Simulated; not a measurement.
Crystal: LaS.

```
La S
1.0
     0.00000    2.92700    2.92700
     2.92700    0.00000    2.92700
     2.92700    2.92700    0.00000
La S
1 1
Direct
  0.00000 0.00000 0.00000
  0.50000 0.50000 0.50000
```

Program: an electronic-structure code. Alike in all runs: task band structure; potentials or basis built-in PAW; cell as given; cutoff (eV) 420; smearing fermi-dirac 0.05 eV.

Task: Order these runs on this cell by their pressure, lowest first.
A. level PBEsol; spin off; k mesh 8 × 8 × 8
B. level revPBE; spin off; k mesh 8 × 8 × 8
C. level LDA; spin SOC, no magnetisation; k mesh 6 × 6 × 6
D. level BLYP; spin off; k mesh 8 × 8 × 8

Result: C (-3.9 GPa), A (-2.1 GPa), B (2.6 GPa), D (5.8 GPa).

Caveats: the PAW data sets come from PBE, with cores solved anew for the run's functional, which leaves a small shift of forces and pressure.

Runs at the PBE level aren't shown here.

Run times: 4 timed runs behind this (inputs of 2 atoms) took 1.8 to 13 s of wall time each, on 2 threads of Arm Neoverse V1. The hosts were shared, and the program was a development build.
